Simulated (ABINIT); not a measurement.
Crystal: TaN.

```xyz
2
Lattice="0.0000 2.2113 2.2113 2.2113 0.0000 2.2113 2.2113 2.2113 0.0000" Properties=species:S:1:pos:R:3 pbc="T T T"
Ta    2.2113    2.2113    2.2113
N     0.0000    0.0000    0.0000
```

The cell comes from a database or a generator and needn't be the stable form of this composition.

```yaml
Program: ABINIT 10.8.3 (patched build)
Task: single point
Functional: PBEsol
Potentials_or_basis: PseudoDojo NC SR PBEsol v0.4.1 standard
Cutoff: 1143 eV
k_mesh: 10 × 10 × 10
Occupations: fermi-dirac, width 0.05 eV
Spin: no spin polarisation
```

On this cell: pressure -11.1 GPa; largest force zero by symmetry; band gap on the k mesh none (metal or under the smearing width).

The same run follows on a disturbed copy (atoms moved at random, drawn with an rms of 0.05 Å):

```
Ta N
1.0
     0.00000    2.21132    2.21132
     2.21132    0.00000    2.21132
     2.21132    2.21132    0.00000
Ta N
1 1
Direct
  0.51353 0.48421 0.52898
  0.98710 0.98530 0.01570
```

**Question.** What changes?

**Answer.** The energy (extrapolated to zero smearing) moves by +19.3 meV/atom; pressure -9.3 GPa; largest force 0.770 eV/Å; band gap on the k mesh none (metal or under the smearing width).

Forces on the atoms (eV/Å):
```
Ta  -0.191 -0.625 -0.407
N    0.191  0.625  0.407
```

Stress tensor (GPa, compression positive):
```
-10.45  -0.16  -0.06
 -0.16  -7.98  -0.26
 -0.06  -0.26  -9.57
```

Time and hardware: of two timed runs behind this (PBEsol single point; inputs of 2 atoms), the shorter needed 32 s of wall time and the longer 5.6 min, on one thread of Arm Neoverse V2. Launch command: `abinit run.abi > log 2>&1`. The hosts were shared with other jobs, which can slow a run.
